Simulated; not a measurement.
# Cr3GaN (Pm-3m): a series of runs

Runs on Cr3GaN. Level: PBEsol. Tasks: single point.

Everything below comes from runs of the program. Logs are shortened: lines on timing, memory, paths and dates and some standing lists are left out, and cuts for length are marked.

## (1) The structure

It takes space group Pm-3m (No. 221, cubic). Conventional cell: a = 3.829 Å, b = 3.829 Å, c = 3.829 Å, α = 90.00°, β = 90.00°, γ = 90.00°. Ga (site symmetry m-3m) is surrounded by 12 Cr at 2.71 Å. Cr (site symmetry 4/mmm) is surrounded by 2 N at 1.91 Å. N (site symmetry m-3m) has 6 Cr at 1.91 Å as nearest neighbours.

The cell comes from a database or a generator and needn't be the stable form of this composition.

## (2) Single point, PBEsol, collinear spin, random start

File input.yaml:

```yaml
crystal:
  lattice:
    - [3.829202, 0.0, 0.0]
    - [0.0, 3.829202, 0.0]
    - [0.0, 0.0, 3.829202]
  atoms:
    - { symbol: Ga, position: [0.0, 0.0, 0.0] }
    - { symbol: Cr, position: [0.5, 0.5, 0.0], spin: -0.31 }
    - { symbol: Cr, position: [0.0, 0.5, 0.5], spin: 0.02 }
    - { symbol: Cr, position: [0.5, 0.0, 0.5], spin: 3.57 }
    - { symbol: "N", position: [0.5, 0.5, 0.5] }
hamiltonian:
  xc: pbesol
  pseudopotentials: { kind: paw }
magnetization:
  spin_polarized: true
kpoints:
  mp_grid: { grid: [7, 7, 7] }
scf:
  occupations: { method: fermi_dirac, width: 0.05 }
output:
  forces: true
  stress: true
  eigenvalues: true
```

Potentials or basis: built-in PAW.

Command:

```sh
dft run input.yaml --threads 2 --pin off --max-ram 5632MiB --backend cpu --events-out ev --progress --plain --runs-dir out
```

What it wrote:

```text
Warning: RAYON_NUM_THREADS=2 ignored (pool sized by the plan → 2); use --threads N
Engine: dft, x86_64-unknown-linux-gnu
Pseudopotentials: kind: paw
Pseudopotential: Ga, paw, valence charge 13, recommended cutoff 420 eV (normal), Ga.paw
Pseudopotential: Cr, paw, valence charge 14, recommended cutoff 420 eV (normal), Cr.paw
Pseudopotential: N, paw, valence charge 5, recommended cutoff 420 eV (normal), N.paw
Functional definition: PBEsol
  exchange = pbesol_x
  correlation = pbesol_c
Crystal: 5 atoms, lattice volume = 56.147 Å³
Basis set: ecut = 420 eV, 1045 PW (Γ), exchange–correlation on 54×54×54 points (8 copies of the dense FFT grid, shifted against one another)
Bands: 39, of which v1, the nominal top of the filled ones, is band 30 counted from 1 (29 counted from 0)
Symmetry: 8 space group operations
Space group: Pmmm (ITA 47), of the structure as read, at distance tolerance 3.8e-5 Å
Magnetic group: BNS 47.249 (UNI 347), of the structure as read, at distance tolerance 3.8e-5 Å
k-points: 64 of 343
Non-local potential: Ga, projectors of the file, l = 0: 2, l = 1: 2, l = 2: 3, l = 3: 1
Non-local potential: Cr, projectors of the file, l = 0: 3, l = 1: 2, l = 2: 3, l = 3: 1
Non-local potential: N, projectors of the file, l = 0: 2, l = 1: 2, l = 2: 1
PAW form: soft (Blöchl's): semilocal exchange-correlation on the pseudo side does not see the compensation charge
PAW frozen core: Ga, regenerated for the run's functional, and the local potential with it (the file was generated under x = pbe(κ = 0.804, μ = 0.2195149727645171), c = pbe(β = 0.06672455060314922))
PAW frozen core: Cr, regenerated for the run's functional, and the local potential with it (the file was generated under x = pbe(κ = 0.804, μ = 0.2195149727645171), c = pbe(β = 0.06672455060314922))
PAW frozen core: N, regenerated for the run's functional, and the local potential with it (the file was generated under x = pbe(κ = 0.804, μ = 0.2195149727645171), c = pbe(β = 0.06672455060314922))
PAW one-centre angular grid: Ga, 590 points (default); XC on 64 Gauss nodes
PAW one-centre angular grid: Cr, 590 points (default); XC on 64 Gauss nodes
PAW one-centre angular grid: N, 110 points (default); XC on 64 Gauss nodes
Initial density: superposition of atomic densities (chi_scale 0.1, normalization cell, long waves kept (reshape's long-wave potential 0.01 eV rms))
Starting moments: Σ|m| = 3.9 μB on 3 of 5 sites
Initial wavefunctions: pseudopotential atomic-orbital guess
Functional: x = pbesol(κ = 0.804, μ = 0.12345679012345678), c = pbesol(β = 0.046)
SCF iter   1: F=—  HF=-14175.564748 eV  |F-HF|=—  |Δ(HF+E_count)|=         —  Δρ=1.03e-1 (↑1.03e-1 ↓7.16e-2)  dr2=1.51e1  dr2_m=6.66e-1  M=2.004 μB ∫|m|=2.978 μB  β_m=0.30  ethr=3.10e-3  ⟨swp⟩=5.1  Hψ=15910  notcnv=0
Mixer restart at iter 1: flushing history
preconditioner: auto → Kerker (q_TF=auto, 2.759 Å⁻¹)  [metal: Δε(μ)=0.008 eV  Ē_g=10.592 eV  σ=0.050 eV  W_gap=0.04  n_scr=18 (ndim 8)  ℏωp=29.7 eV  f_vac=0.000  D(μ)=4.98/eV (n_scr^D=56)]
spin=Collinear: Kerker preconditioning applied to the charge; magnetization (m = ρ↑ − ρ↓) channel mixes plain (no charge-response kernel on spin).
SCF iter   2: F=—  HF=-14171.762748 eV  |F-HF|=—  |Δ(HF+E_count)|=    3.80e0  Δρ=5.29e-2 (↑5.29e-2 ↓3.32e-2)  dr2=3.51e0  dr2_m=2.87e-1  M=1.939 μB ∫|m|=3.000 μB  β_m=0.42  ethr=3.10e-3  ⟨swp⟩=3.0  Hψ=10712  notcnv=0  defer=207
SCF iter   3: F=—  HF=-14170.577239 eV  |F-HF|=—  |Δ(HF+E_count)|=    1.19e0  Δρ=2.07e-2 (↑2.07e-2 ↓1.75e-2)  dr2=2.68e-1  dr2_m=9.87e-2  M=1.680 μB ∫|m|=2.935 μB  β_m=0.71  ethr=3.10e-3  ⟨swp⟩=2.2  Hψ=7811  notcnv=0  defer=204
SCF iter   4: F=—  HF=-14171.169186 eV  |F-HF|=—  |Δ(HF+E_count)|=         —  Δρ=4.48e-2 (↑4.48e-2 ↓3.98e-2)  dr2=3.82e-2  dr2_m=9.07e-1  M=0.071 μB ∫|m|=2.286 μB  β_m=1.00  ethr=4.47e-4  ⟨swp⟩=2.9  Hψ=9883  notcnv=0  defer=206
Mixer restart at iter 4: flushing history
SCF iter   5: F=—  HF=-14170.987651 eV  |F-HF|=—  |Δ(HF+E_count)|=   1.82e-1  Δρ=1.15e-2 (↑5.97e-3 ↓1.15e-2)  dr2=5.79e-2  dr2_m=2.65e-2  M=-0.143 μB ∫|m|=2.350 μB  β_m=0.71  ethr=8.33e-5  ⟨swp⟩=2.8  Hψ=10514  notcnv=0  defer=173
SCF iter   6: F=—  HF=-14170.987555 eV  |F-HF|=—  |Δ(HF+E_count)|=   9.66e-5  Δρ=9.58e-3 (↑9.58e-3 ↓4.62e-3)  dr2=1.72e-2  dr2_m=2.33e-2  M=-0.255 μB ∫|m|=2.258 μB  β_m=0.70  ethr=8.33e-5  ⟨swp⟩=2.8  Hψ=10212  notcnv=0  defer=170
SCF iter   7: F=—  HF=-14170.978449 eV  |F-HF|=—  |Δ(HF+E_count)|=   9.11e-3  Δρ=4.64e-3 (↑3.39e-3 ↓4.64e-3)  dr2=4.12e-3  dr2_m=7.70e-3  M=-0.288 μB ∫|m|=2.292 μB  β_m=0.85  ethr=2.87e-5  ⟨swp⟩=2.1  Hψ=10057  notcnv=0  defer=179
SCF iter   8: F=—  HF=-14170.977999 eV  |F-HF|=—  |Δ(HF+E_count)|=   4.50e-4  Δρ=2.84e-3 (↑1.41e-3 ↓2.84e-3)  dr2=2.84e-3  dr2_m=1.78e-3  M=-0.377 μB ∫|m|=2.307 μB  β_m=0.75  ethr=6.86e-6  ⟨swp⟩=2.0  Hψ=9488  notcnv=0  defer=179
SCF iter   9: F=—  HF=-14170.977780 eV  |F-HF|=—  |Δ(HF+E_count)|=   2.19e-4  Δρ=1.23e-3 (↑1.08e-3 ↓1.23e-3)  dr2=1.43e-4  dr2_m=6.61e-4  M=-0.398 μB ∫|m|=2.303 μB  β_m=0.88  ethr=4.73e-6  ⟨swp⟩=2.0  Hψ=8995  notcnv=0  defer=178
SCF iter  10: F=—  HF=-14170.977926 eV  |F-HF|=—  |Δ(HF+E_count)|=   1.46e-4  Δρ=1.19e-3 (↑7.73e-4 ↓1.19e-3)  dr2=2.53e-4  dr2_m=4.56e-4  M=-0.397 μB ∫|m|=2.326 μB  β_m=0.94  ethr=2.39e-7  ⟨swp⟩=2.0  Hψ=8461  notcnv=0  defer=178
SCF iter  11: F=—  HF=-14170.977871 eV  |F-HF|=—  |Δ(HF+E_count)|=   5.47e-5  Δρ=6.55e-4 (↑6.55e-4 ↓4.01e-4)  dr2=5.77e-4  dr2_m=3.44e-5  M=-0.415 μB ∫|m|=2.363 μB  β_m=0.96  ethr=2.39e-7  ⟨swp⟩=2.3  Hψ=9341  notcnv=0  defer=178
SCF iter  12: F=—  HF=-14170.977930 eV  |F-HF|=—  |Δ(HF+E_count)|=   5.92e-5  Δρ=4.19e-4 (↑4.19e-4 ↓2.71e-4)  dr2=2.77e-4  dr2_m=1.28e-5  M=-0.415 μB ∫|m|=2.367 μB  β_m=0.93  ethr=2.39e-7  ⟨swp⟩=2.0  Hψ=8398  notcnv=0  defer=178
SCF iter  13: F=—  HF=-14170.977903 eV  |F-HF|=—  |Δ(HF+E_count)|=   2.76e-5  Δρ=1.80e-4 (↑1.57e-4 ↓1.80e-4)  dr2=2.88e-5  dr2_m=8.00e-6  M=-0.417 μB ∫|m|=2.374 μB  β_m=0.93  ethr=2.39e-7  ⟨swp⟩=2.0  Hψ=7906  notcnv=0  defer=178
SCF iter  14: F=—  HF=-14170.977648 eV  |F-HF|=—  |Δ(HF+E_count)|=   2.55e-4  Δρ=1.76e-4 (↑8.49e-5 ↓1.76e-4)  dr2=6.45e-6  dr2_m=8.18e-6  M=-0.419 μB ∫|m|=2.378 μB  β_m=0.97  ethr=4.80e-8  ⟨swp⟩=2.0  Hψ=7338  notcnv=0  defer=178
SCF iter  15: F=—  HF=-14170.977648 eV  |F-HF|=—  |Δ(HF+E_count)|=   7.69e-8  Δρ=1.23e-4 (↑3.86e-5 ↓1.23e-4)  dr2=5.92e-6  dr2_m=3.04e-6  M=-0.420 μB ∫|m|=2.382 μB  β_m=0.98  ethr=1.07e-8  ⟨swp⟩=2.0  Hψ=7205  notcnv=0  defer=178
SCF iter  16: F=—  HF=-14170.977647 eV  |F-HF|=—  |Δ(HF+E_count)|=   7.05e-7  Δρ=7.45e-5 (↑7.45e-5 ↓1.73e-5)  dr2=3.78e-6  dr2_m=7.02e-7  M=-0.421 μB ∫|m|=2.386 μB  β_m=0.91  ethr=9.87e-9  ⟨swp⟩=2.1  Hψ=7612  notcnv=0  defer=178
SCF iter  17: F=—  HF=-14170.977647 eV  |F-HF|=—  |Δ(HF+E_count)|=   2.57e-7  Δρ=2.54e-5 (↑1.77e-5 ↓2.54e-5)  dr2=2.50e-7  dr2_m=1.39e-7  M=-0.422 μB ∫|m|=2.389 μB  β_m=0.72  ethr=6.29e-9  ⟨swp⟩=2.0  Hψ=7551  notcnv=0  defer=178
SCF iter  18: F=—  HF=-14170.977647 eV  |F-HF|=—  |Δ(HF+E_count)|=   3.61e-7  Δρ=1.17e-5 (↑3.97e-6 ↓1.17e-5)  dr2=7.31e-8  dr2_m=2.36e-8  M=-0.423 μB ∫|m|=2.391 μB  β_m=0.86  ethr=4.17e-10  ⟨swp⟩=2.1  Hψ=7858  notcnv=0  defer=178
SCF iter  19: F=—  HF=-14170.977647 eV  |F-HF|=—  |Δ(HF+E_count)|=   2.56e-8  Δρ=4.83e-6 (↑1.69e-6 ↓4.83e-6)  dr2=1.71e-8  dr2_m=2.99e-9  M=-0.423 μB ∫|m|=2.391 μB  β_m=0.91  ethr=1.22e-10  ⟨swp⟩=2.2  Hψ=7645  notcnv=0  defer=178
SCF iter  20: F=-14170.977647 eV  HF=-14170.977647 eV  |F-HF|=9.01e-9  |Δ(HF+E_count)|=  3.71e-10  Δρ=2.01e-6 (↑1.60e-6 ↓2.01e-6)  dr2=9.41e-9  dr2_m=7.77e-11  M=-0.423 μB ∫|m|=2.391 μB  ethr=2.85e-11  ⟨swp⟩=6.5  Hψ=16217  notcnv=0
SCF 1 converged in 20 iterations: F = -14170.977647 eV  dr2 = 9.41e-9
SCF converged after 20 iterations
Magnetization: -0.4225 μB (29.7887 up, 30.2113 down)
Absolute magnetization: 2.3922 μB (∫|ρ↑−ρ↓|, with the PAW one-centre terms)
Spin contamination: 0.4930 ħ² per cell (⟨S²⟩ above its minimum at these occupations)
Per-site moments (μB) at R_I (Å): [(0.003648525618316535, 1.1169075640523995), (-0.5404302624220755, 0.7897729125), (-0.5405031755053139, 0.7897729125), (0.7389460205964202, 0.7897729125), (0.008144375554103809, 0.7897729125)]
Free energy (F): -14170.977647 eV
Harris-Foulkes:  -14170.977647 eV  (|F-HF|=9.01e-9)
Internal energy: -14170.937055 eV  (E = F + TS)
E sigma→0 (E₀):  -14170.957351 eV
Entropy (-TS):   -0.040592 eV (-8.118 meV/atom)
Fermi energy:    16.742119 eV
--- Per-component energies (eV) ---
  E_band       = -459.565723
  E_kinetic    = 1282.198702
  E_local      = -5602.363462  (includes V_loc(G=0)·N_el)
  E_nonlocal   = 713.781324
  E_hartree    = 2482.508356
  E_xc         = -545.989376
  E_vxc        = -669.758381  (∫ρ·V_xc dr)
  E_paw        = -5574.755644  (= ΣΔE_a)
  E_vpaw       = -1148.439647  (= ΣTr[D̂ρ^β])
  E_aug_tail   = 0.001231  (compensation charges beyond the density's cutoff)
  E_ewald      = -6927.689262
  E_core_change = 1.371075  (= ΣΔE_core)
  E_smearing   = -0.040592  (= −TS)
  E_closure    = -0.000000  (closes the sum)
  Σ components = -14170.977647   (vs F -14170.977647, Δ=0.00e0)
--- Forces (eV/Å), atoms counted from 1 ---
  atom   1  Ga     0.00000000     0.00000000     0.00000000
  atom   2  Cr     0.00000000     0.00000000     0.00000000
  atom   3  Cr     0.00000000     0.00000000     0.00000000
  atom   4  Cr     0.00000000     0.00000000     0.00000000
  atom   5  N      0.00000000     0.00000000     0.00000000
  max |Σ_I F_I| component: 2.86e-29 eV/Å
--- Stress (GPa, compression-positive) ---
       -8.111635       0.000000       0.000000
        0.000000      -8.158011       0.000000
        0.000000       0.000000      -8.111668
  P = ⅓ Tr σ = -8.1271 GPa (-81.271 kbar)
--- Band table (eV; the first three rows and the last of 128) ---
  k-point 0 ↑: bands = ["-55.1932", "-54.3966", "-54.3313", "-26.7581", "-26.7131", "-26.7131", "-26.1058", "-26.1058", "-25.7703", "-25.7703", "-25.7471", "-25.7200", "-0.6888", "2.1362", "2.1377", "2.1527", "2.1604", "2.1604", "7.6910", "12.0335", "12.0335", "12.0400", "13.9128", "13.9128", "13.9945", "14.0012", "14.3439", "16.5253", "17.1398", "17.1594", "17.1594", "17.4930", "18.5502", "18.6083", "18.6083", "18.7040", "18.7040", "18.7671", "18.8158"]
  k-point 1 ↑: bands = ["-55.1929", "-54.3935", "-54.3346", "-26.7549", "-26.7124", "-26.7089", "-26.1041", "-26.0971", "-25.7818", "-25.7799", "-25.7476", "-25.7230", "-0.5716", "2.1395", "2.1472", "2.1544", "2.1613", "2.1620", "7.8313", "11.4956", "11.8959", "11.9069", "13.8915", "13.9597", "13.9864", "14.0496", "14.4615", "16.4486", "16.8283", "16.9395", "17.0835", "17.2626", "18.4049", "18.5049", "18.6066", "18.6181", "19.0218", "19.3314", "19.4221"]
  k-point 2 ↑: bands = ["-55.1922", "-54.3847", "-54.3439", "-26.7477", "-26.7107", "-26.6993", "-26.0992", "-26.0753", "-25.8090", "-25.8038", "-25.7491", "-25.7290", "-0.2889", "2.1464", "2.1585", "2.1633", "2.1657", "2.1693", "8.1241", "10.6670", "11.6411", "11.6600", "13.1186", "14.0448", "14.0597", "14.0739", "14.9076", "16.2396", "16.5160", "16.7585", "16.9045", "17.2314", "17.9922", "18.4247", "18.4318", "18.6037", "19.6624", "20.4504", "20.6151"]
  k-point 63 ↓: bands = ["-55.0458", "-55.0425", "-54.2610", "-26.9035", "-26.6466", "-26.5625", "-26.5594", "-26.4465", "-26.3607", "-25.9278", "-25.6567", "-25.6566", "1.3207", "2.1333", "2.1357", "2.1440", "2.2092", "2.2144", "8.8231", "8.8260", "8.8400", "9.8814", "14.0198", "14.3349", "14.3389", "15.5314", "15.5650", "15.7267", "15.7563", "15.8559", "15.9241", "17.0452", "17.5003", "18.2781", "18.3395", "18.4916", "19.5758", "20.4126", "20.4510"]
```

Wall time 8.9 s (2 threads of AMD EPYC 9R45 (Zen 5), shared host); peak memory 0.61 GiB.

Results:

```
Free energy            : -14170.9776 eV
Pressure               : -8.1 GPa
Band gap on the k mesh : none (metal or under the smearing width)
Net moment             : -0.42 μB per cell
Absolute moment        : 2.39 μB per cell
Site moments           : Ga +0.00; Cr -0.54, +0.74; N +0.01 μB
```

Levels at points of the mesh, in eV from the Fermi level:
Spin up:
```
           k point  band 27  band 28  band 29  band 30  band 31  band 32
(0.00, 0.00, 0.00)    -2.40    -0.22     0.40     0.42     0.42     0.75
```
Spin down:
| k point | band 28 | band 29 | band 30 | band 31 | band 32 | band 33 |
| --- | --- | --- | --- | --- | --- | --- |
| (0.00, 0.00, 0.00) | -0.14 | -0.14 | 0.26 | 0.50 | 0.59 | 1.63 |

Caveat: the PAW data sets come from PBE, with cores solved anew for the run's functional, which leaves a small shift of forces and pressure; the starting moments weren't kept. With open d or f shells a metallic result of PBEsol can be an artefact of self-interaction; +U or a hybrid may open a gap.

## (3) Single point, PBEsol, collinear spin, ferromagnetic start

File input.yaml:

```yaml
crystal:
  lattice:
    - [3.829202, 0.0, 0.0]
    - [0.0, 3.829202, 0.0]
    - [0.0, 0.0, 3.829202]
  atoms:
    - { symbol: Ga, position: [0.0, 0.0, 0.0] }
    - { symbol: Cr, position: [0.5, 0.5, 0.0], spin: 4.5 }
    - { symbol: Cr, position: [0.0, 0.5, 0.5], spin: 4.5 }
    - { symbol: Cr, position: [0.5, 0.0, 0.5], spin: 4.5 }
    - { symbol: "N", position: [0.5, 0.5, 0.5] }
hamiltonian:
  xc: pbesol
  pseudopotentials: { kind: paw }
magnetization:
  spin_polarized: true
kpoints:
  mp_grid: { grid: [7, 7, 7] }
scf:
  occupations: { method: fermi_dirac, width: 0.05 }
output:
  forces: true
  stress: true
  eigenvalues: true
  write_density: true
  write_potential: true
  elf: true
  volumetric_format: npy
```

Potentials or basis: built-in PAW.

Command:

```sh
dft run input.yaml --threads 2 --pin off --max-ram 5632MiB --backend cpu --events-out ev --progress --plain --runs-dir out
```

Wall time 19 s (2 threads of AMD EPYC 9R45 (Zen 5), shared host); peak memory 0.91 GiB.

Results (log left out):

* Free energy: -14170.9776 eV
* Pressure: -8.1 GPa
* Band gap on the k mesh: none (metal or under the smearing width)
* Net moment: 0.42 μB per cell
* Absolute moment: 2.39 μB per cell
* Site moments: Ga -0.00; Cr +0.54, -0.74; N -0.01 μB

Levels at points of the mesh, in eV from the Fermi level:
Spin up:
```tsv
k point	band 27	band 28	band 29	band 30	band 31	band 32	band 33	band 34
(0.00, 0.00, 0.00)	-2.53	-0.14	-0.14	0.26	0.50	0.59	1.63	1.64
```
Spin down:
```
           k point  band 27  band 28  band 29  band 30  band 31  band 32
(0.00, 0.00, 0.00)    -2.40    -0.22     0.40     0.42     0.42     0.75
```

Caveat: the PAW data sets come from PBE, with cores solved anew for the run's functional, which leaves a small shift of forces and pressure; the starting moments weren't kept. With open d or f shells a metallic result of PBEsol can be an artefact of self-interaction; +U or a hybrid may open a gap.

## (4) Single point, PBEsol, non-collinear spin, random start

File input.yaml:

```yaml
crystal:
  lattice:
    - [3.829202, 0.0, 0.0]
    - [0.0, 3.829202, 0.0]
    - [0.0, 0.0, 3.829202]
  atoms:
    - { symbol: Ga, position: [0.0, 0.0, 0.0] }
    - { symbol: Cr, position: [0.5, 0.5, 0.0], spin: 0.31, spin_axis: [0.044, 0.306, 0.024] }
    - { symbol: Cr, position: [0.0, 0.5, 0.5], spin: 0.02, spin_axis: [-0.01, -0.012, -0.012] }
    - { symbol: Cr, position: [0.5, 0.0, 0.5], spin: 3.57, spin_axis: [1.854, 1.764, 2.489] }
    - { symbol: "N", position: [0.5, 0.5, 0.5] }
hamiltonian:
  xc: pbesol
  pseudopotentials: { kind: paw }
magnetization:
  noncollinear: true
  spin_orbit: false
kpoints:
  mp_grid: { grid: [5, 5, 5] }
scf:
  occupations: { method: fermi_dirac, width: 0.05 }
output:
  forces: true
  stress: true
  eigenvalues: true
```

Command:

```sh
dft run input.yaml --threads 2 --pin off --max-ram 5632MiB --backend cpu --events-out ev --progress --plain --runs-dir out
```

Run time: 40 s. Hardware: 2 threads of AMD EPYC 9R45 (Zen 5), shared host; peak memory 0.6 GiB.

It converged, with:

- Free energy: -14170.9925 eV
- Pressure: -9.2 GPa
- Band gap on the k mesh: none (metal or under the smearing width)
- Net moment: 0.00 μB per cell
- Absolute moment: 1.68 μB per cell

Levels at points of the mesh, in eV from the Fermi level:
| k point | band 57 | band 58 | band 59 | band 60 | band 61 | band 62 | band 63 | band 64 |
| --- | --- | --- | --- | --- | --- | --- | --- | --- |
| (0.00, 0.00, 0.00) | -0.08 | 0.36 | 0.36 | 0.36 | 0.36 | 0.50 | 0.50 | 0.68 |

Moments on the atoms (μB; x, y, z):
```
Ga   0.00  0.00  0.00
Cr  -0.18  0.30 -0.30
Cr  -0.08 -0.45 -0.05
Cr   0.26  0.15  0.35
N    0.00  0.00  0.00
```

Caveat: the PAW data sets come from PBE, with cores solved anew for the run's functional, which leaves a small shift of forces and pressure; the starting moments weren't kept.

## (5) Summary

```csv
spin,k mesh,gap on the mesh (eV),pressure (GPa),moment (μB)
"collinear, random start",7 × 7 × 7,none,-8.1,0.42
"collinear, ferromagnetic start",7 × 7 × 7,none,-8.1,0.42
"non-collinear, random start",5 × 5 × 5,none,-9.2,0.00
```

Alike in all rows: task single point; level PBEsol; potentials or basis built-in PAW; cell as given; cutoff (eV) 420; smearing fermi-dirac 0.05 eV.

Every run on the cell as given and a fine mesh finds a metal.

Caveats: the PAW data sets come from PBE, with cores solved anew for the run's functional, which leaves a small shift of forces and pressure; the starting moments weren't kept.

Total energies depend on the potentials used, so only differences within one code and one set of settings carry meaning.
